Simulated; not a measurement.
Strain response of ZnFe

Method: DFT PBE, scalar-relativistic, plane waves, PAW. Run with 420 eV cutoff, 16×16×12 k-mesh, Gaussian smearing of 0.10 eV, collinear spin.

The relaxed crystal:

```yaml
crystal:
  lattice:
    - [2.56527, 0.00000, 0.00000]
    - [0.00000, 2.56527, 0.00000]
    - [0.00000, 0.00000, 3.85175]
  atoms:
    - { symbol: Zn, position: [0.50000, 0.50000, 0.50000] }
    - { symbol: Fe, position: [0.00000, 0.00000, 0.00000] }
```

Deformation: all cell vectors scaled alike, the atoms relaxed, all within the symmetry that the strain leaves. Energies are extrapolated to zero smearing.

```
strain (%)  ΔE (meV/atom) a (Å) b (Å) c (Å) moment (μB/cell)
      -3.0           48.8  2.488  2.488  3.736              2.22
      -2.0           20.9  2.514  2.514  3.775              2.26
      -1.0            5.0  2.540  2.540  3.813              2.29
      +0.0            0.0  2.565  2.565  3.852              2.33
      +1.0            4.7  2.591  2.591  3.890              2.36
      +2.0           18.0  2.617  2.617  3.929              2.39
      +3.0           39.0  2.642  2.642  3.967              2.41
```

What stiffness (1/V) d²E/dε² at zero strain does a cubic fit over all points give?

A cubic fit gives (1/V) d²E/dε² = 1233 GPa at zero strain (nine times the bulk modulus at fixed shape).

Timing: 7 of the runs behind this (PBE single point; inputs of 2 atoms) needed 28 to 36 s of wall time each (median 36 s), on one thread (processor not recorded). Launch command: `dft run input.yaml --threads 1 --pin off --max-ram 1331MiB --backend cpu --events-out ev --progress --plain --runs-dir out`. The program was a development build.
